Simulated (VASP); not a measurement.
Set up this calculation in VASP 6.6.1, as the native input.

```yaml
Task: single point
Functional: PBE
Potentials_or_basis: VASP PAW PBE potentials, release 64 (Zr_sv, H)
Cutoff: 520 eV
k_mesh: 10 × 10 × 10
Occupations: gaussian, width 0.1 eV
Spin: no spin polarisation
Further_INCAR_settings: ALGO = Fast; EDIFF = 1e-07
```

The structure of ZrH2 lies in POSCAR:

```
ZrH2
1.0
    0.0000000000      2.4092250000      2.4092250000
    2.4092250000      0.0000000000      2.4092250000
    2.4092250000      2.4092250000      0.0000000000
Zr H
1 2
Direct
    0.0000000000      0.0000000000      0.0000000000
    0.2500000000      0.2500000000      0.2500000000
    0.7500000000      0.7500000000      0.7500000000
```

The cell is a database's computed one.

One way to write it, as run:

INCAR

```
ALGO = Fast ; EDIFF = 1E-7
ENCUT = 520 ; GGA = PE
ISIF = 2 ; ISMEAR = 0
LASPH = True ; LCHARG = True
LELF = True ; LREAL = False
LVHAR = True ; LWAVE = False
NELM = 100 ; PREC = Accurate
SIGMA = 0.1
```

KPOINTS

```
k-points
0
Gamma
  10 10 10
```

Potentials or basis: VASP PAW PBE potentials, release 64 (Zr_sv, H).

Launch:

```bash
$ cat potpaw_PBE.64/Zr_sv/POTCAR potpaw_PBE.64/H/POTCAR > POTCAR
$ mpirun -np 1 vasp_std > vasp.out
```

Results of the run:

```
Pressure               : -0.9 GPa
Band gap on the k mesh : none (metal or under the smearing width)
```

Run time: 46 s on 1 thread of AMD EPYC 9R45 96-Core Processor (Zen 5), on a shared host, peak memory 0.13 GiB.
